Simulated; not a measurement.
Ag2S:

```
Ag S
1.0
     0.00000    3.12399    3.12399
     3.12399    0.00000    3.12399
     3.12399    3.12399    0.00000
Ag S
2 1
Direct
  0.25000 0.25000 0.25000
  0.75000 0.75000 0.75000
  0.00000 0.00000 0.00000
```

The cell is a database's computed one.

```yaml
Program: an electronic-structure code
Task: relaxation of cell and atoms
Functional: revPBE
Potentials_or_basis: built-in PAW
Cutoff: "420 eV (not typed: the program's choice for these potentials)"
k_mesh: 7 × 7 × 7
Occupations: fermi-dirac, width 0.05 eV
Spin: no spin polarisation
```

At the start: volume 20.33 Å³/atom.

Question: Where does the relaxation end?

Answer: It ends after 4 steps and the volume is 20.96 Å³/atom (+3.1 %); space group Fm-3m (No. 225, to 0.05 Å).

Step by step:
| step | energy change (eV) | largest force (eV/Å) | volume (Å³) |
| --- | --- | --- | --- |
| 1 | 0.0000 | 0.0000 | 60.98 |
| 2 | -0.0096 | 0.0000 | 63.11 |
| 3 | -0.0098 | 0.0000 | 62.89 |
| 4 | -0.0104 | 0.0000 | 62.89 |

Final structure:
```xyz
3
Lattice="0.0000 3.1563 3.1563 3.1563 0.0000 3.1563 3.1563 3.1563 0.0000" Properties=species:S:1:pos:R:3 pbc="T T T"
Ag    1.5782    1.5782    1.5782
Ag    4.7345    4.7345    4.7345
S     0.0000    0.0000    0.0000
```

Caveat: the plane-wave basis is chosen anew once the cell has moved, so the energies of steps on either side of that aren't comparable; the PAW data sets come from PBE, with cores solved anew for the run's functional, which leaves a small shift of forces and pressure.

The revPBE cell relaxation behind this (3 atoms in its input) needed 1.2 s on 2 threads of AMD EPYC 9R45 (Zen 5), with a peak memory of 0.48 GiB. Command: `dft run input.yaml --threads 2 --pin off --max-ram 5632MiB --backend cpu --events-out ev --progress --plain --runs-dir out`. The host was shared with other jobs. The program was a development build.
